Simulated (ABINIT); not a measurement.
# SiTe2 (P-3m1) in ABINIT: single point with PBEsol

Aim: the single point of SiTe2 with PBEsol.

All numbers are computed with ABINIT 10.8.3 (patched build); they aren't measurements. Logs are shortened: lines on timing, memory, paths and dates and some standing lists are left out, and cuts for length are marked. The log counts tension as positive stress, the text compression.

## 1. The cell of the first run

The structure is trigonal, space group P-3m1 (No. 164). The conventional cell has a = 3.899 Å, b = 3.899 Å, c = 7.263 Å, α = 90.00°, β = 90.00°, γ = 120.00°. Te (site symmetry 3m) has 3 Si at 2.79 Å as nearest neighbours. Around Si (site symmetry -3m) lie 6 Te at 2.79 Å.

The cell comes from a database or a generator and needn't be the stable form of this composition.

## 2. Single point, PBEsol (cell stretched)

run.abi reads:

```
# Pseudopotentials
pp_dirpath "./"
pseudos "Te.upf, Si.upf"

# Structure
acell 3*1.0 Angstrom
rprim
     3.8992277536     0.0000000000     0.0000000000
    -1.9496138768     3.3768302897     0.0000000000
     0.0000000000     0.0000000000     7.2630404811
ntypat 2
znucl 52 14
natom 3
typat 1 1 2
xred
     0.6666666667     0.3333333333     0.2265916000
     0.3333333333     0.6666666667     0.7734084000
     0.0000000000     0.0000000000     0.0000000000
chkprim 0
chksymtnons 0
tolsym 1.0e-6

# Plane-wave basis
ecut 40.0

# k points
kptopt 1
ngkpt 6 6 3
nshiftk 1
shiftk 0.0 0.0 0.0

# Exchange and correlation
ixc -116133

# Bands and occupations
nband 22
occopt 3
tsmear 0.05 eV

# SCF cycle
nstep 100
tolvrs 1.0e-10

# Output
iomode 3
prtwf 0
prteig 0
prtebands 0
enunit 2
prtden 1
prtvha 1
prtvclmb 1
prtpot 1
prtelf 1
```

Potentials or basis: PseudoDojo NC SR PBEsol v0.4.1 standard.

Launch:

```
$ abinit run.abi > log 2>&1
```

run.abo:

```text
.Version 10.8.3 of ABINIT
 Symmetries : space group P-3 m 1 (#164); Bravais hP (primitive hexag.)
================================================================================
 Values of the parameters that define the memory need of the present run
     intxc =       0    ionmov =       0      iscf =       7    lmnmax =       6
     lnmax =       6     mgfft =      80  mpssoang =       3    mqgrid =    3908
     natom =       3  nloc_mem =       1    nspden =       1   nspinor =       1
    nsppol =       1      nsym =      12    n1xccc =    2501    ntypat =       2
    occopt =       3   xclevel =       2
       mpw =        7827          nfft =      162000          nkpt =          17
================================================================================
================================================================================

--------------------------------------------------------------------------------
------------- Echo of variables that govern the present computation ------------
--------------------------------------------------------------------------------
 -outvars: echo values of preprocessed input variables --------
            acell      1.8897261259E+00  1.8897261259E+00  1.8897261259E+00 Bohr
              amu      1.27600000E+02  2.80855000E+01
          chkprim           0
      chksymtnons           0
             ecut      4.00000000E+01 Hartree
           enunit           2
              ixc     -116133
         kptrlatt        6    0    0      0    6    0      0    0    3
          kptrlen      4.11754721E+01
            natom           3
            nband          22
            ngfft          45      45      80
             nkpt          17
            nstep         100
             nsym          12
           ntypat           2
           occopt           3
        prtebands           0
           prteig           0
           prtelf           1
           prtpot           1
         prtvclmb           1
           prtvha           1
            prtwf           0
            rprim      3.8992277536E+00  0.0000000000E+00  0.0000000000E+00
                      -1.9496138768E+00  3.3768302897E+00  0.0000000000E+00
                       0.0000000000E+00  0.0000000000E+00  7.2630404811E+00
          spgroup         164
           tolsym      1.00000000E-06
           tolvrs      1.00000000E-10
           tsmear      1.83746611E-03 Hartree
            typat      1  1  2
           xangst      1.9496138768E+00  1.1256100966E+00  1.6457439635E+00
                       4.7415183457E-17  2.2512201931E+00  5.6172965176E+00
                       0.0000000000E+00  0.0000000000E+00  0.0000000000E+00
            xcart      3.6842362784E+00  2.1270948071E+00  3.1100053643E+00
                       8.9601710944E-17  4.2541896141E+00  1.0615151986E+01
                       0.0000000000E+00  0.0000000000E+00  0.0000000000E+00
             xred      6.6666666667E-01  3.3333333333E-01  2.2659160000E-01
                       3.3333333333E-01  6.6666666667E-01  7.7340840000E-01
                       0.0000000000E+00  0.0000000000E+00  0.0000000000E+00
            znucl       52.00000   14.00000

================================================================================

 chkinp: Checking input parameters for consistency.

================================================================================
== DATASET  1 ==================================================================

--- !DatasetInfo
iteration_state: {dtset: 1, }
dimensions: {natom: 3, nkpt: 17, mband: 22, nsppol: 1, nspinor: 1, nspden: 1, mpw: 7827, }
cutoff_energies: {ecut:  40.0, pawecutdg:  -1.0, }
electrons: {nelect:   3.60000000E+01, charge:   0.00000000E+00, occopt:   3.00000000E+00, tsmear:   1.83746611E-03, }
meta: {optdriver: 0, ionmov: 0, optcell: 0, iscf: 7, paral_kgb: 0, }
...

 Real(R)+Recip(G) space primitive vectors, cartesian coordinates (Bohr,Bohr^-1):
 R(1)=  7.3684726  0.0000000  0.0000000  G(1)=  0.1357133  0.0783541  0.0000000
 R(2)= -3.6842363  6.3812844  0.0000000  G(2)=  0.0000000  0.1567083  0.0000000
 R(3)=  0.0000000  0.0000000 13.7251574  G(3)=  0.0000000  0.0000000  0.0728589
 Unit cell volume ucvol=  6.4536128E+02 bohr^3
 Angles (23,13,12)=  9.00000000E+01  9.00000000E+01  1.20000000E+02 degrees

 getcut: wavevector=  0.0000  0.0000  0.0000  ngfft=  45  45  80
         ecut(hartree)=     40.000   => boxcut(ratio)=   2.04728

--- Pseudopotential description ------------------------------------------------
- pspini: atom type   1  psp file is ./Te.upf
[... 50 lines left out ...]
  sigma(2 2)=  1.79060150E-04  sigma(3 1)=  0.00000000E+00
  sigma(3 3)=  1.18514379E-04  sigma(2 1)=  0.00000000E+00

--- !ResultsGS
iteration_state: {dtset: 1, }
comment   : Summary of ground state results
lattice_vectors:
- [  7.3684726,   0.0000000,   0.0000000, ]
- [ -3.6842363,   6.3812844,   0.0000000, ]
- [  0.0000000,   0.0000000,  13.7251574, ]
lattice_lengths: [   7.36847,    7.36847,   13.72516, ]
lattice_angles: [ 90.000,  90.000, 120.000, ] # degrees, (23, 13, 12)
lattice_volume:   6.4536128E+02
convergence: {deltae: -3.979E-12, res2:  1.031E-11, residm:  2.393E-04, diffor: null, }
etotal    :  -2.13581881E+02
entropy   :   0.00000000E+00
fermie    :   1.26312489E-01
cartesian_stress_tensor: # hartree/bohr^3
- [  1.79060150E-04,   0.00000000E+00,   0.00000000E+00, ]
- [  0.00000000E+00,   1.79060150E-04,   0.00000000E+00, ]
- [  0.00000000E+00,   0.00000000E+00,   1.18514379E-04, ]
pressure_GPa:  -4.6744E+00
xred      :
- [  6.6667E-01,   3.3333E-01,   2.2659E-01, Te]
- [  3.3333E-01,   6.6667E-01,   7.7341E-01, Te]
- [  0.0000E+00,   0.0000E+00,   0.0000E+00, Si]
cartesian_forces: # hartree/bohr
- [  4.87237158E-29,   5.34482359E-28,  -8.96071341E-03, ]
- [ -9.74474317E-29,  -2.25045204E-28,   8.96071341E-03, ]
- [  4.87237158E-29,  -3.09437155E-28,  -5.78241159E-19, ]
force_length_stats: {min:   5.78241159E-19, max:   8.96071341E-03, mean:   5.97380894E-03, }
...

 Integrated electronic density in atomic spheres:
 ------------------------------------------------
 Atom  Sphere_radius  Integrated_density
    1        2.00000         11.92471342
    2        2.00000         11.92471342
    3        2.00000          1.56076564
================================================================================

 ----iterations are completed or convergence reached----

 Mean square residual over all n,k,spin=   64.248E-08; max=  23.927E-05
 reduced coordinates (array xred) for    3 atoms
       0.666666666667      0.333333333333      0.226591600000
       0.333333333333      0.666666666667      0.773408400000
       0.000000000000      0.000000000000      0.000000000000
 rms dE/dt=  5.7977E-02; max dE/dt=  1.2299E-01; dE/dt below (all hartree)
    1       0.000000000000     -0.000000000000      0.122987201570
    2       0.000000000000     -0.000000000000     -0.122987201570
    3       0.000000000000      0.000000000000      0.000000000000

 cartesian coordinates (angstrom) at end:
    1      1.94961387680000     1.12561009656667     1.64574396347722
    2      0.00000000000000     2.25122019313333     5.61729651762278
    3      0.00000000000000     0.00000000000000     0.00000000000000

 cartesian forces (hartree/bohr) at end:
    1      0.00000000000000     0.00000000000000    -0.00896071341319
    2     -0.00000000000000    -0.00000000000000     0.00896071341319
    3      0.00000000000000    -0.00000000000000    -0.00000000000000
 frms,max,avg= 4.2241208E-03 8.9607134E-03   0.000E+00  0.000E+00  0.000E+00 h/b

 cartesian forces (eV/Angstrom) at end:
    1      0.00000000000000     0.00000000000000    -0.46077841008153
    2     -0.00000000000000    -0.00000000000000     0.46077841008153
    3      0.00000000000000    -0.00000000000000    -0.00000000000000
 frms,max,avg= 2.1721303E-01 4.6077841E-01   0.000E+00  0.000E+00  0.000E+00 e/A
 length scales=  1.889726125908  1.889726125908  1.889726125908 bohr
              =  1.000000000000  1.000000000000  1.000000000000 angstroms
 Fermi (or HOMO) energy (hartree) =   0.12631   Average Vxc (hartree)=  -0.34003
 Eigenvalues (hartree) for nkpt=  17  k points:
 kpt#   1, nband= 22, wtk=  0.00926, kpt=  0.0000  0.0000  0.0000 (reduced coord)
  -1.21674   -1.21674   -1.21673   -1.21673   -1.21502   -1.21502   -1.21496   -1.21496
  -1.21455   -1.21451   -0.34781   -0.28538   -0.10123    0.09174    0.10374    0.10374
   0.12219    0.12219    0.14534    0.22943    0.24018    0.24018
      occupation numbers for kpt#   1
   2.00000    2.00000    2.00000    2.00000    2.00000    2.00000    2.00000    2.00000
   2.00000    2.00000    2.00000    2.00000    2.00000    2.00000    1.99999    1.99999
   1.80821    1.80821    0.00006    0.00000    0.00000    0.00000
 prteigrs : prtvol=0 or 1, do not print more k-points.

 Fermi (or HOMO) energy (eV) =   3.43714   Average Vxc (eV)=  -9.25259
 Eigenvalues (   eV  ) for nkpt=  17  k points:
 kpt#   1, nband= 22, wtk=  0.00926, kpt=  0.0000  0.0000  0.0000 (reduced coord)
 -33.10918  -33.10918  -33.10900  -33.10900  -33.06243  -33.06243  -33.06064  -33.06064
 -33.04970  -33.04856   -9.46449   -7.76548   -2.75472    2.49628    2.82304    2.82304
   3.32495    3.32495    3.95484    6.24323    6.53566    6.53566
 prteigrs : prtvol=0 or 1, do not print more k-points.

--- !EnergyTerms
iteration_state     : {dtset: 1, }
comment             : Components of total free energy in Hartree
kinetic             :  1.15210537703219E+02
hartree             :  6.13041104736530E+01
xc                  : -5.02334639035922E+01
Ewald energy        : -1.12867953795693E+02
psp_core            :  4.54731030283531E+00
local_psp           : -1.72872976586097E+02
non_local_psp       : -5.86688637186963E+01
internal            : -2.13581299524371E+02
'-kT*entropy'       : -5.81778601349142E-04
total_energy        : -2.13581881302973E+02
total_energy_eV     : -5.81185906727846E+03
band_energy         : -2.52632724334293E+01
...

 Cartesian components of stress tensor (hartree/bohr^3)
  sigma(1 1)=  1.79060150E-04  sigma(3 2)=  0.00000000E+00
  sigma(2 2)=  1.79060150E-04  sigma(3 1)=  0.00000000E+00
  sigma(3 3)=  1.18514379E-04  sigma(2 1)=  0.00000000E+00

-Cartesian components of stress tensor (GPa)         [Pressure= -4.6744E+00 GPa]
- sigma(1 1)=  5.26813148E+00  sigma(3 2)=  0.00000000E+00
- sigma(2 2)=  5.26813149E+00  sigma(3 1)=  0.00000000E+00
- sigma(3 3)=  3.48681341E+00  sigma(2 1)=  0.00000000E+00

== END DATASET(S) ==============================================================
================================================================================

 -outvars: echo values of variables after computation  --------
            acell      1.8897261259E+00  1.8897261259E+00  1.8897261259E+00 Bohr
           etotal     -2.1358188130E+02
            fcart      4.8723715847E-29  5.3448235875E-28 -8.9607134132E-03
                      -9.7447431694E-29 -2.2504520369E-28  8.9607134132E-03
                       4.8723715847E-29 -3.0943715507E-28 -5.7824115866E-19
            rprim      3.8992277536E+00  0.0000000000E+00  0.0000000000E+00
                      -1.9496138768E+00  3.3768302897E+00  0.0000000000E+00
                       0.0000000000E+00  0.0000000000E+00  7.2630404811E+00
           strten      1.7906014967E-04  1.7906014993E-04  1.1851437904E-04
                       0.0000000000E+00  0.0000000000E+00  0.0000000000E+00
           xangst      1.9496138768E+00  1.1256100966E+00  1.6457439635E+00
                       4.7415183457E-17  2.2512201931E+00  5.6172965176E+00
                       0.0000000000E+00  0.0000000000E+00  0.0000000000E+00
             xred      6.6666666667E-01  3.3333333333E-01  2.2659160000E-01
                       3.3333333333E-01  6.6666666667E-01  7.7340840000E-01
                       0.0000000000E+00  0.0000000000E+00  0.0000000000E+00
 Calculation completed.
```

Wall time 1.7 min (1 thread of Arm Neoverse V2, shared host); peak memory 0.15 GiB.

What came out:

```yaml
Free_energy: -5811.8591 eV
Pressure: -4.7 GPa
Largest_force: 0.461 eV/Å
Band_gap_on_the_k_mesh: none (metal or under the smearing width)
Valence_electrons_inside_the_program's_atomic_spheres: Te 11.92; Si 1.56
```

Forces on the atoms (eV/Å):
```
Te   0.000  0.000 -0.461
Te   0.000  0.000  0.461
Si   0.000  0.000  0.000
```

Caveat: this functional lacks dispersion, which binds the layers, so the pressure and a relaxed spacing across them are unreliable. Spin-orbit coupling is left out, which matters for the levels of Te.
